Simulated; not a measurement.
What a change of settings does to a run on Cu$_{2}$S

Structure from Materials Project entry mp-12087 (possibly hypothetical), not relaxed further.

First run: DFT, PBE, all-electron PAW with datasets made for the crystal, scalar-relativistic.

Command: `dft run input.yaml --threads 1 --pin off --max-ram 4096MiB --backend cpu --events-out ev --progress --plain --runs-dir out` The run took 16 s on 1 thread of Arm Neoverse V2, with other jobs on the host.

```yaml
crystal:
  lattice:
    - [0.0, 2.776478, 2.776478]
    - [2.776478, 0.0, 2.776478]
    - [2.776478, 2.776478, 0.0]
  atoms:
    - { symbol: Cu, position: [0.75, 0.75, 0.75] }
    - { symbol: Cu, position: [0.25, 0.25, 0.25] }
    - { symbol: S, position: [0.0, 0.0, 0.0] }
kpoints:
  mp_grid: { grid: [11, 11, 11] }
  band_path:
    path:
      - [0.0, 0.0, 0.0]
      - [0.5, 0.0, 0.5]
      - [0.625, 0.25, 0.625]
      - [0.375, 0.375, 0.75]
      - [0.0, 0.0, 0.0]
      - [0.5, 0.5, 0.5]
      - [0.5, 0.25, 0.75]
      - [0.5, 0.0, 0.5]
    npoints: 8
scf:
  occupations: { method: fermi_dirac, width: 0.05 }
hamiltonian:
  xc: pbe
  pseudopotentials: { kind: all_electron, datasets: crystal }
output:
  forces: true
  stress: true
  eigenvalues: true
  efg: { contact_densities: true }
```

Result: converged; pressure 1.37 GPa; no gap on the k mesh; 9 SCF iterations.

A second input differs as follows:

```diff
@@ -23,4 +23,6 @@
 scf:
   occupations: { method: fermi_dirac, width: 0.05 }
+  mixing: { algorithm: anderson, beta: 1.0, ndim: 1, preconditioner: none }
+  max_iter: 75
 hamiltonian:
   xc: pbe
```

Task: What is wrong with it, and what does the program do?

Result: The fault is mixing far too strong. The run did not converge (16 SCF iterations). The log ends:
```
the run starts again with another attempt (closed shells among the bands, smaller spheres; spheres solved at energies with 0.5 times the usual spacing; recipe 4e722fa6cd5a.33; cutoff 320.0 eV, the density's 1280.0 eV; 58 passes left). Why: the norm of a band or of a sum of bands, with what the atoms' spheres take of it, is -0.738, and has to be over 0.02 (hamiltonian.pseudopotentials.dataset_attempts: first makes no other)
iter 1 solved again at ethr=1.46e-2 eV; its pass at ethr=1.00e-1 eV (dr2=6.41e0 eV) is discarded
SCF iter   1: F=—  HF=-100932.606282 eV  |F-HF|=—  |Δ(HF+E_count)|=         —  Δρ=1.17e-1  dr2=6.07e0  ethr=1.46e-2  ⟨swp⟩=2.1  Hψ=7581  notcnv=0
SCF iter   2: F=—  HF=-100949.049445 eV  |F-HF|=—  |Δ(HF+E_count)|=    1.64e1  Δρ=2.71e-1  dr2=3.05e1  ethr=1.38e-2  ⟨swp⟩=4.0  Hψ=4763  notcnv=0  defer=1
SCF iter   3: F=—  HF=-101184.728678 eV  |F-HF|=—  |Δ(HF+E_count)|=    2.36e2  Δρ=1.64e0  dr2=1.19e3  ethr=1.38e-2  ⟨swp⟩=5.4  Hψ=6167  notcnv=0
Error: the norm of a band or of a sum of bands, with what the atoms' spheres take of it, is -49.684, and has to be over 0.02; with hamiltonian.pseudopotentials.dataset_attempts: first (leave it out) a run has one attempt alone, as have the first cell under checkpoint.read, a study of thermal expansion and a cell behind the run's first close except in relaxations and dynamics; check the atoms' distances and scf.occupations, raise scf.max_iter, set a smaller hamiltonian.pseudopotentials.dataset_error (without dataset_recipe), or set another kind (and leave the keys of all_electron out)
```
